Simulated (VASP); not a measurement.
# CdTe: relaxation with set parts of the cell free, by free to move

CdTe, P1 (no. 1), 8 atoms in the cell. LDA, constrained relaxation; PAW potentials Te, Cd (LDA set).

| Free to move | Volume (Å³/atom) | Pressure in a fresh run at the final cell (GPa) | Pressure printed at the end of the relaxation (GPa) | Ionic steps, all stages | Electronic steps, all stages |
|---|---|---|---|---|---|
| atoms | 33.455 | -0.80 | -0.80 | 20 | 121 |
| atoms, shape and volume | 32.867 | 0.01 | 0.01 | 24 | 157 |
| atoms and shape at fixed volume | 33.455 | -0.80 | -0.80 | 23 | 147 |
| shape alone | 33.455 | -0.74 | -0.74 | 13 | 86 |
| shape and volume | 32.912 | 0.00 | 0.01 | 13 | 97 |
| volume alone | 32.925 | -0.01 | 0.00 | 7 | 68 |
| atoms and volume | 32.872 | 0.00 | 0.00 | 21 | 142 |
| atoms and the z components of the lattice | 33.021 | -0.22 | -0.21 | 18 | 125 |
| atoms and the x and y components of the lattice | 32.900 | -0.04 | -0.04 | 22 | 153 |
| atoms and the y and z components of the lattice | 32.894 | -0.03 | -0.03 | 20 | 142 |

Limits: the start was distorted on purpose (random strain, atoms moved at random), so the space group given is the start's and not the crystal's.

## Input of the first row

INCAR.step1:
```
SYSTEM = CdTe
ALGO = Normal
EDIFF = 1E-6
EDIFFG = -0.01
ENCUT = 400
GGA = CA
IBRION = 2
ISIF = 2
ISMEAR = 0
ISYM = 0
KPAR = 8
LASPH = .TRUE.
LCHARG = .FALSE.
LREAL = .FALSE.
LWAVE = .FALSE.
NELM = 100
NSW = 80
POTIM = 0.5
PREC = Accurate
SIGMA = 0.05
```

INCAR.step3, as INCAR.step1 but for:
```
- EDIFFG = -0.01
- IBRION = 2
- NSW = 80
- POTIM = 0.5
+ NSW = 0
```

KPOINTS:
```
k-points
0
Gamma
  3 3 3
```

POSCAR.step1:
```
CdTe
1.0
    6.4321520000     -0.0154330000     -0.0066190000
   -0.0154330000      6.4680330000      0.0329310000
   -0.0066190000      0.0329310000      6.4333690000
Te Cd
4 4
Direct
    0.2546480000      0.2529930000      0.2506440000
    0.2427680000      0.7535960000      0.7514800000
    0.7482890000      0.2512600000      0.7508900000
    0.7542770000      0.7472770000      0.2522030000
   -0.0031490000     -0.0041010000     -0.0052110000
    0.0064730000      0.4973590000      0.4961560000
    0.4965240000     -0.0047810000      0.4983220000
    0.5001720000      0.5063970000      0.0055170000
```

POSCAR.step3:
```
CdTe
1.0
    6.4321520000     -0.0154330000     -0.0066190000
   -0.0154330000      6.4680330000      0.0329310000
   -0.0066190000      0.0329310000      6.4333690000
Te Cd
4 4
Direct
    0.2490216023      0.2501757897      0.2504636814
    0.2489269569      0.7501672694      0.7505299907
    0.7489095745      0.2502754476      0.7504209755
    0.7491339438      0.7501725480      0.2505069145
    0.0009413100      0.9999684345      0.9994929803
    0.0011186324      0.4996854745      0.4995558390
    0.5009608959      0.9995946049      0.4995063798
    0.5009890841      0.4999604314      0.9995242388
```

Commands (each step's output is kept before the next begins):
```
cat potpaw_LDA.64/Te/POTCAR potpaw_LDA.64/Cd/POTCAR > POTCAR
cp INCAR.step1 INCAR
cp POSCAR.step1 POSCAR
mpirun -np 8 vasp_std > vasp.out
cp CONTCAR POSCAR
mpirun -np 8 vasp_std > vasp.out
# POSCAR: the CONTCAR of the step before
cp INCAR.step3 INCAR
cp POSCAR.step3 POSCAR
mpirun -np 8 vasp_std > vasp.out
```

Changes of the last row against the first:
```
(steps 1 and 2)
- ISIF = 2
+ ISIF = 3
+ LATTICE_CONSTRAINTS = .FALSE. .TRUE. .TRUE.
```

VASP 6.6.1 took 123 s on 8 cores (Intel Xeon 6975P-C (Granite Rapids)), a shared host.
